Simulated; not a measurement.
CaS (Oldhamite):

```
CELL_PARAMETERS angstrom
0.00000 2.84300 2.84300
2.84300 0.00000 2.84300
2.84300 2.84300 0.00000
ATOMIC_POSITIONS crystal
Ca 0.00000 0.00000 0.00000
S 0.50000 0.50000 0.50000
```

Base run:

```yaml
Program: an electronic-structure code
Functional: LDA
Potentials_or_basis: all-electron LAPW, scalar-relativistic
Cutoff: 166 eV (chosen from the basis error)
Basis_error_allowed: 0.001 eV/atom
k_mesh: 8 × 8 × 8
Occupations: fermi-dirac, width 0.05 eV
Spin: no spin polarisation
```

Its results: band gap on the k mesh 2.14 eV, indirect (least direct gap 2.96 eV); pressure -3.8 GPa.

Task: The run is repeated on the same cell with these changes: functional from LDA to PBEsol. What comes out?

Result: Band gap on the k mesh 2.23 eV, indirect (least direct gap 3.05 eV); pressure -1.6 GPa.

PBEsol binds less tightly than LDA, so the same cell stands under more pressure.

Wall times with 2 atoms in the input: LDA band structure, 4.8 s; PBEsol band structure, 5 s. They ran on one thread of Arm Neoverse V2. This isn't a like-for-like benchmark. The hosts were shared with other jobs. The program was a development build.
